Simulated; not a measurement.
**LaMgNi4 (F-43m): equation of state**

How stiff is LaMgNi4 (F-43m)? Energies and pressures are computed at volumes on both sides of the relaxed cell and fitted.

Method: DFT PBE, scalar-relativistic, plane waves, PAW.

### Step 1. The structure to begin with

It takes space group F-43m (No. 216, cubic). Conventional cell: a = 7.145 Å, b = 7.145 Å, c = 7.145 Å, α = 90.00°, β = 90.00°, γ = 90.00°. La (site symmetry -43m) has 12 Ni at 2.97 Å and 4 Mg at 3.09 Å as nearest neighbours. Mg (site symmetry -43m) has 12 Ni at 2.96 Å and 4 La at 3.09 Å as nearest neighbours. Ni (site symmetry 3m) is surrounded by 6 Ni at 2.49 to 2.56 Å.

Structure file:

```
La Mg Ni
1.0
     0.00000    3.57262    3.57262
     3.57262    0.00000    3.57262
     3.57262    3.57262    0.00000
La Mg Ni
1 1 4
Direct
  0.00000 0.00000 0.00000
  0.25000 0.25000 0.25000
  0.62326 0.62326 0.62326
  0.62326 0.62326 0.13021
  0.13021 0.62326 0.62326
  0.62326 0.13021 0.62326
```

An earlier run at PBE left this cell at 15.200 Å³/atom and 0.00 GPa (10×10×10 mesh).

Volume factors to run: 0.980, 1.020, 0.960, 1.040.

### Step 2. Scaling the volume by 0.980

Input file input.yaml:

```yaml
crystal:
  lattice:
    - [0.0, 3.5486379279, 3.5486379279]
    - [3.5486379279, 0.0, 3.5486379279]
    - [3.5486379279, 3.5486379279, 0.0]
  atoms:
    - { symbol: La, position: [0.0, 0.0, 0.0] }
    - { symbol: Mg, position: [0.25, 0.25, 0.25] }
    - { symbol: Ni, position: [0.6232620243, 0.6232620243, 0.6232620243] }
    - { symbol: Ni, position: [0.6232620243, 0.6232620243, 0.1302139272] }
    - { symbol: Ni, position: [0.1302139272, 0.6232620243, 0.6232620243] }
    - { symbol: Ni, position: [0.6232620243, 0.1302139272, 0.6232620243] }
basis:
  ecutwfc: 420
  ecutrho_ratio: 4
kpoints:
  mp_grid: { grid: [10, 10, 10] }
hamiltonian:
  xc: pbe
scf:
  occupations: { method: gaussian, width: 0.05 }
output:
  forces: true
  stress: true
  eigenvalues: true
relax:
  f_tol: 0.01
  max_steps: 40
```

Launch:

```
$ dft run input.yaml --threads 4 --pin off --max-ram 10240MiB --backend cpu --events-out ev --progress --plain --runs-dir out
```

The program printed (excerpt; [...] marks lines left out):

```text
Warning: output.stress: scf.convergence.dr2_threshold = 1e-7 eV (the SCF's general default) is looser than the 6e-10 eV advised for a printed stress (1e-10 eV for each atom of the cell: 6). What an SCF threshold leaves in a stress goes as its square root, and in the free energy as the [...]
Warning: RAYON_NUM_THREADS=4 ignored (pool sized by the plan → 4); use --threads N
[...]
Pseudopotentials: kind: paw
Pseudopotential: La, paw, valence charge 11, recommended cutoff 420 eV (normal), La.paw
Pseudopotential: Mg, paw, valence charge 10, recommended cutoff 420 eV (normal), Mg.paw
Pseudopotential: Ni, paw, valence charge 18, recommended cutoff 420 eV (normal), Ni.paw
Functional definition: PBE
[...]
Crystal: 6 atoms, lattice volume = 89.375 Å³
Basis set: ecut = 420 eV, 1807 PW (Γ), exchange–correlation on 72×72×72 points (8 copies of the dense FFT grid, shifted against one another)
Bands: 56, of which v1, the nominal top of the filled ones, is band 47 counted from 1 (46 counted from 0)
Symmetry: 24 space group operations
Space group: F-43m (ITA 216), of the structure as read, at distance tolerance 4.5e-5 Å
k-points: 47 of 1000 (time reversal used)
[...]
SCF iter   1: F=—  HF=-31534.619555 eV  |F-HF|=—  |Δ(HF+E_count)|=         —  Δρ=6.94e-3  dr2=3.05e-2  ethr=1.77e-3  ⟨swp⟩=5.9  Hψ=8957  notcnv=0  defer=22
[...]
relax step   1: F+E_penalty+E_count = -31534.61317463 eV  Δ(F+E_penalty+E_count) = +0.000e0 eV  max|allowed force component| = 6.515e-3 eV/Å  Δτ_max = 0.0000 Å  (6 SCF iters, dr2 threshold 2.50e-6 eV, accepted)
[...]
relax step   2: F+E_penalty+E_count = -31534.61317507 eV  Δ(F+E_penalty+E_count) = -4.370e-7 eV  max|allowed force component| = 6.574e-3 eV/Å  Δτ_max = 0.0000 Å  (6 SCF iters, accepted)
SCF converged after 6 iterations
Free energy (F): -31534.613175 eV
[...]
E sigma→0 (E₀):  -31534.609613 eV
Entropy (-TS):   -0.007125 eV (-1.187 meV/atom)
Fermi energy:    14.746041 eV
[...]
--- Forces (eV/Å), atoms counted from 1 ---
  atom   1  La    -0.00000000    -0.00000000    -0.00000000
  atom   2  Mg     0.00000000    -0.00000000     0.00000000
  atom   3  Ni     0.00657447     0.00657447     0.00657447
  atom   4  Ni    -0.00657447    -0.00657447     0.00657447
  atom   5  Ni     0.00657447    -0.00657447    -0.00657447
  atom   6  Ni    -0.00657447     0.00657447    -0.00657447
[...]
--- Stress (GPa, compression-positive) ---
        2.318006       0.000000       0.000000
       -0.000000       2.318006      -0.000000
        0.000000      -0.000000       2.318006
  P = ⅓ Tr σ = 2.3180 GPa (23.180 kbar)
--- Band table (eV; the first three rows and the last of 47) ---
[...]
--- Relaxed structure (2 steps of the walk, 2 accepted, 0 SCFs on fresh bases) ---
  F+E_penalty+E_count = -31534.61317507 eV   max|allowed force component| = 6.574e-3 eV/Å
  atoms:
    - { symbol: La, position: [-1.1564823194719878e-18, -1.1564823194719878e-18, -1.1564823194719878e-18] }
    - { symbol: Mg, position: [0.25, 0.25, 0.25] }
    - { symbol: Ni, position: [0.6232620242750001, 0.6232620242750001, 0.6232620242750001] }
    - { symbol: Ni, position: [0.6232620242750001, 0.6232620242750001, 0.1302139271749999] }
    - { symbol: Ni, position: [0.1302139271749999, 0.6232620242750001, 0.623262024275] }
    - { symbol: Ni, position: [0.6232620242750001, 0.1302139271749999, 0.623262024275] }
```

Wall time 13 s (4 threads of Arm Neoverse V1, shared host); peak memory 0.55 GiB.

Relaxation path:

```
step  energy from step 1 (meV/atom)  largest force component (eV/Å)
   1                            0.0                           0.007
   2                            0.0                           0.007
```

Step 1 is the start. The run keeps the 24 symmetry operations that it found, so it can't reach a distortion that breaks them.

This gives: volume 14.896 Å³/atom, pressure 2.32 GPa, metallic.

### Step 3. At 1.020 of the relaxed volume

input.yaml, as its differences from that of step 2:

```diff
@@ -2,5 +2,5 @@
   lattice:
-    - [0.0, 3.5486379279, 3.5486379279]
-    - [3.5486379279, 0.0, 3.5486379279]
-    - [3.5486379279, 3.5486379279, 0.0]
+    - [0.0, 3.5962763362, 3.5962763362]
+    - [3.5962763362, 0.0, 3.5962763362]
+    - [3.5962763362, 3.5962763362, 0.0]
   atoms:
```

Launch:

```
$ dft run input.yaml --threads 4 --pin off --max-ram 10240MiB --backend cpu --events-out ev --progress --plain --runs-dir out
```

The program printed (excerpt; [...] marks lines left out):

```text
Warning: output.stress: scf.convergence.dr2_threshold = 1e-7 eV (the SCF's general default) is looser than the 6e-10 eV advised for a printed stress (1e-10 eV for each atom of the cell: 6). What an SCF threshold leaves in a stress goes as its square root, and in the free energy as the [...]
Warning: RAYON_NUM_THREADS=4 ignored (pool sized by the plan → 4); use --threads N
[...]
[... 5 set-up lines as earlier in the session ...]
[...]
Crystal: 6 atoms, lattice volume = 93.023 Å³
Basis set: ecut = 420 eV, 1837 PW (Γ), exchange–correlation on 72×72×72 points (8 copies of the dense FFT grid, shifted against one another)
Bands: 56, of which v1, the nominal top of the filled ones, is band 47 counted from 1 (46 counted from 0)
[... 1 set-up line as earlier in the session ...]
[...]
  atom   3  Ni    -0.00846694    -0.00846694    -0.00846694
  atom   4  Ni     0.00846694     0.00846694    -0.00846694
  atom   5  Ni    -0.00846694     0.00846694     0.00846694
  atom   6  Ni     0.00846694    -0.00846694     0.00846694
[...]
--- Stress (GPa, compression-positive) ---
       -2.080299       0.000000       0.000000
       -0.000000      -2.080299      -0.000000
        0.000000      -0.000000      -2.080299
  P = ⅓ Tr σ = -2.0803 GPa (-20.803 kbar)
--- Band table (eV; the first three rows and the last of 47) ---
[...]
--- Relaxed structure (2 steps of the walk, 2 accepted, 0 SCFs on fresh bases) ---
  F+E_penalty+E_count = -31534.61406803 eV   max|allowed force component| = 8.467e-3 eV/Å
  atoms:
    - { symbol: La, position: [-1.1564823194719876e-18, -1.1564823194719876e-18, -1.1564823194719876e-18] }
    - { symbol: Mg, position: [0.25, 0.25, 0.25] }
    - { symbol: Ni, position: [0.6232620242749999, 0.6232620242749999, 0.6232620242749999] }
    - { symbol: Ni, position: [0.6232620242749999, 0.6232620242749999, 0.13021392717500002] }
    - { symbol: Ni, position: [0.13021392717500002, 0.6232620242749999, 0.6232620242749998] }
    - { symbol: Ni, position: [0.6232620242749999, 0.13021392717500002, 0.6232620242749998] }
```

It took 14 s on 4 threads of Arm Neoverse V1, shared host; peak memory 0.56 GiB.

How the relaxation went:

```
step  energy from step 1 (meV/atom)  largest force component (eV/Å)
   1                            0.0                           0.009
   2                            0.0                           0.008
```

Step 1 is the start.

In short: volume 15.504 Å³/atom, pressure -2.08 GPa, no gap.

### Step 4. Volume × 0.960

input.yaml, as its differences from that of step 3:

```diff
@@ -2,5 +2,5 @@
   lattice:
-    - [0.0, 3.5962763362, 3.5962763362]
-    - [3.5962763362, 0.0, 3.5962763362]
-    - [3.5962763362, 3.5962763362, 0.0]
+    - [0.0, 3.5243314258, 3.5243314258]
+    - [3.5243314258, 0.0, 3.5243314258]
+    - [3.5243314258, 3.5243314258, 0.0]
   atoms:
```

Launch:

```
$ dft run input.yaml --threads 4 --pin off --max-ram 10240MiB --backend cpu --events-out ev --progress --plain --runs-dir out
```

The program printed (excerpt; [...] marks lines left out):

```text
Warning: output.stress: scf.convergence.dr2_threshold = 1e-7 eV (the SCF's general default) is looser than the 6e-10 eV advised for a printed stress (1e-10 eV for each atom of the cell: 6). What an SCF threshold leaves in a stress goes as its square root, and in the free energy as the [...]
Warning: RAYON_NUM_THREADS=4 ignored (pool sized by the plan → 4); use --threads N
[...]
[... 5 set-up lines as earlier in the session ...]
[...]
Crystal: 6 atoms, lattice volume = 87.551 Å³
Basis set: ecut = 420 eV, 1687 PW (Γ), exchange–correlation on 72×72×72 points (8 copies of the dense FFT grid, shifted against one another)
Bands: 56, of which v1, the nominal top of the filled ones, is band 47 counted from 1 (46 counted from 0)
[... 1 set-up line as earlier in the session ...]
[...]
  atom   3  Ni    -0.00009238    -0.00009238    -0.00009238
  atom   4  Ni     0.00009238     0.00009238    -0.00009238
  atom   5  Ni    -0.00009238     0.00009238     0.00009238
  atom   6  Ni     0.00009238    -0.00009238     0.00009238
[...]
--- Stress (GPa, compression-positive) ---
        4.891593      -0.000000       0.000000
        0.000000       4.891593      -0.000000
        0.000000      -0.000000       4.891593
  P = ⅓ Tr σ = 4.8916 GPa (48.916 kbar)
--- Band table (eV; the first three rows and the last of 47) ---
[...]
--- Relaxed structure (3 steps of the walk, 3 accepted, 0 SCFs on fresh bases) ---
  F+E_penalty+E_count = -31534.57245334 eV   max|allowed force component| = 9.238e-5 eV/Å
  atoms:
    - { symbol: La, position: [-1.1667367672096821e-18, -1.156482319471989e-18, -1.1462278717342932e-18] }
    - { symbol: Mg, position: [0.25, 0.25, 0.25] }
    - { symbol: Ni, position: [0.6233874364321269, 0.6233874364321269, 0.6233874364321269] }
    - { symbol: Ni, position: [0.6233874364321269, 0.6233874364321269, 0.1298376907036195] }
    - { symbol: Ni, position: [0.1298376907036195, 0.6233874364321269, 0.6233874364321268] }
    - { symbol: Ni, position: [0.6233874364321269, 0.1298376907036195, 0.6233874364321268] }
```

Run time: 20 s. Hardware: 4 threads of Arm Neoverse V1, shared host; peak memory 0.55 GiB.

How the relaxation went:

```
step  energy from step 1 (meV/atom)  largest force component (eV/Å)
   1                            0.0                           0.016
   2                            0.0                           0.010
   3                            0.0                           0.000
```

Step 1 is the start.

In short: volume 14.592 Å³/atom, pressure 4.89 GPa, no gap.

### Step 5. Scaling the volume by 1.040

input.yaml, as its differences from that of step 4:

```diff
@@ -2,5 +2,5 @@
   lattice:
-    - [0.0, 3.5243314258, 3.5243314258]
-    - [3.5243314258, 0.0, 3.5243314258]
-    - [3.5243314258, 3.5243314258, 0.0]
+    - [0.0, 3.6196294343, 3.6196294343]
+    - [3.6196294343, 0.0, 3.6196294343]
+    - [3.6196294343, 3.6196294343, 0.0]
   atoms:
```

Launch:

```
$ dft run input.yaml --threads 4 --pin off --max-ram 10240MiB --backend cpu --events-out ev --progress --plain --runs-dir out
```

The program printed (excerpt; [...] marks lines left out):

```text
Warning: output.stress: scf.convergence.dr2_threshold = 1e-7 eV (the SCF's general default) is looser than the 6e-10 eV advised for a printed stress (1e-10 eV for each atom of the cell: 6). What an SCF threshold leaves in a stress goes as its square root, and in the free energy as the [...]
Warning: RAYON_NUM_THREADS=4 ignored (pool sized by the plan → 4); use --threads N
[...]
[... 5 set-up lines as earlier in the session ...]
[...]
Crystal: 6 atoms, lattice volume = 94.847 Å³
Basis set: ecut = 420 eV, 1837 PW (Γ), exchange–correlation on 72×72×72 points (8 copies of the dense FFT grid, shifted against one another)
Bands: 56, of which v1, the nominal top of the filled ones, is band 47 counted from 1 (46 counted from 0)
[... 1 set-up line as earlier in the session ...]
[...]
  atom   3  Ni    -0.00007447    -0.00007447    -0.00007447
  atom   4  Ni     0.00007447     0.00007447    -0.00007447
  atom   5  Ni    -0.00007447     0.00007447     0.00007447
  atom   6  Ni     0.00007447    -0.00007447     0.00007447
[...]
--- Stress (GPa, compression-positive) ---
       -3.939222       0.000000       0.000000
        0.000000      -3.939222      -0.000000
        0.000000      -0.000000      -3.939222
  P = ⅓ Tr σ = -3.9392 GPa (-39.392 kbar)
--- Band table (eV; the first three rows and the last of 47) ---
[...]
--- Relaxed structure (3 steps of the walk, 3 accepted, 0 SCFs on fresh bases) ---
  F+E_penalty+E_count = -31534.57966737 eV   max|allowed force component| = 7.447e-5 eV/Å
  atoms:
    - { symbol: La, position: [-1.2138930075451548e-18, -1.131521150744524e-18, -1.1340172676172706e-18] }
    - { symbol: Mg, position: [0.25, 0.25, 0.25] }
    - { symbol: Ni, position: [0.6230883241492394, 0.6230883241492394, 0.6230883241492394] }
    - { symbol: Ni, position: [0.6230883241492394, 0.6230883241492394, 0.13073502755228184] }
    - { symbol: Ni, position: [0.13073502755228184, 0.6230883241492394, 0.6230883241492393] }
    - { symbol: Ni, position: [0.6230883241492394, 0.13073502755228184, 0.6230883241492393] }
```

It took 21 s on 4 threads of Arm Neoverse V1, shared host; peak memory 0.56 GiB.

Step by step:

```
step  energy from step 1 (meV/atom)  largest force component (eV/Å)
   1                            0.0                           0.015
   2                            0.0                           0.010
   3                            0.0                           0.000
```

Step 1 is the start.

Result: volume 15.808 Å³/atom, pressure -3.94 GPa, a metal on this mesh.

### Step 6. The fit

Energies have the smearing extrapolated to zero and count from the lowest point.

```
volume (Å³/atom)  energy (meV/atom)  pressure (GPa)  gap (eV)
          14.592               8.97            4.89     metal
          14.896               2.17            2.32     metal
          15.200               0.00            0.00     metal
          15.504               2.00           -2.08     metal
          15.808               7.73           -3.94     metal
```

volume (Å³/atom), energy (meV/atom) and a bar:
```
    14.59        9.0 ##############################
    14.90        2.2 #######
    15.20        0.0 
    15.50        2.0 #######
    15.81        7.7 ##########################
```

### Step 7. What came out

| quantity | value |
| --- | --- |
| V0 | 15.200 Å³/atom |
| B0 | 110 GPa |
| B0′ | 4.4 |
| scatter of the fit | 0.002 meV/atom |

In words: The fitted minimum lies at 15.20 Å³/atom, and the bulk modulus is 110 GPa. One per cent of compression takes about 1.1 GPa. These are values at 0 K without zero-point motion. Spin polarisation wasn't allowed in this run.
